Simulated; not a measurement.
TiCo$_{2}$: iterations to self-consistency

These are results of DFT PBE, scalar-relativistic, plane waves, PAW, not measurements.

```cif
data_structure
_symmetry_space_group_name_H-M 'P 1'
_symmetry_Int_Tables_number 1
_cell_length_a 4.7404
_cell_length_b 4.7404
_cell_length_c 4.7404
_cell_angle_alpha 60.000
_cell_angle_beta 60.000
_cell_angle_gamma 60.000
_cell_volume 75.33
loop_
_atom_site_label
_atom_site_type_symbol
_atom_site_fract_x
_atom_site_fract_y
_atom_site_fract_z
_atom_site_occupancy
Ti1 Ti 0.50000 0.50000 0.50000 1
Ti2 Ti 0.75000 0.75000 0.75000 1
Co1 Co 0.12500 0.12500 0.12500 1
Co2 Co 0.62500 0.12500 0.12500 1
Co3 Co 0.12500 0.12500 0.62500 1
Co4 Co 0.12500 0.62500 0.12500 1
```

- plane-wave cutoff: 420 eV
- Γ-centred k-mesh: 10×10×10
- occupation rule: Gaussian smearing, 0.1 eV
- list of starting moments (μB, in atom order): -0.35 -0.35 0.88 0.88 0.88 0.88
- check for lower electronic states after the SCF: off

Each run starts from superposed atomic densities and uses the program's default quasi-Newton mixer with a history of 8, at most 120 iterations and the default threshold on the density residual; only the mixing preconditioner differs.

Question: Order these values of the mixing preconditioner from fewest iterations to most.
A. local-kerker
B. kerker
C. ldos

Answer: A (21 iterations), B (23 iterations), C (26 iterations).

```json
{"mixing preconditioner": "kerker", "iterations": "23", "converged": "yes", "density residual (eV) at iterations 1, 3, 5": "42 7.2 5.4"}
{"mixing preconditioner": "ldos", "iterations": "26", "converged": "yes", "density residual (eV) at iterations 1, 3, 5": "42 0.34 2.6"}
{"mixing preconditioner": "local-kerker", "iterations": "21", "converged": "yes", "density residual (eV) at iterations 1, 3, 5": "42 7 1.4"}
```

Cost: 3 runs of about 3.6 core-minutes in all, on Arm Neoverse V1 (shared hosts).